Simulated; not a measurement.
**Two states of CuF2**

```yaml
crystal:
  lattice:
    - [3.27515, 0.00000, 0.00000]
    - [0.00000, 4.52226, 0.00000]
    - [-2.74211, 0.00000, 4.54385]
  atoms:
    - { symbol: Cu, position: [0.00000, 0.00000, 0.00000] }
    - { symbol: Cu, position: [0.00000, 0.50000, 0.50000] }
    - { symbol: F, position: [0.25580, 0.29680, 0.29510] }
    - { symbol: F, position: [0.74420, 0.79680, 0.20490] }
    - { symbol: F, position: [0.74420, 0.70320, 0.70490] }
    - { symbol: F, position: [0.25580, 0.20320, 0.79510] }
```

Level: PBE, with U_eff = 3.51 eV on Cu d (all-electron-ortho-atomic projectors); 420 eV; 6×4×4 Γ-centred mesh; fermi-dirac occupations (width 0.1 eV); the program, fixed geometry.

State A: Cu1 up, Cu2 down (collinear spin). State B: Cu1 up, Cu2 up (collinear spin).

Task: Compare the two self-consistent states.

Result: State A is lower by 10.3 meV an atom at zero smearing.

```
state  free energy (meV/atom)  largest moment in a small sphere (μB)  net moment (μB/cell)  gap on mesh (eV)  pressure (GPa)  largest force (eV/Å)
    A                     0.0                                   0.73                  0.00              1.85             8.6                  0.13
    B                    10.3                                   0.77                  2.00              1.43             9.0                  0.22
```

Origin: a database entry at a rescaled volume.

Timing: of two timed runs behind this (inputs of 6 atoms), the shorter needed 48 s of wall time and the longer 60 s, on one thread (processor not recorded). The program was a development build.
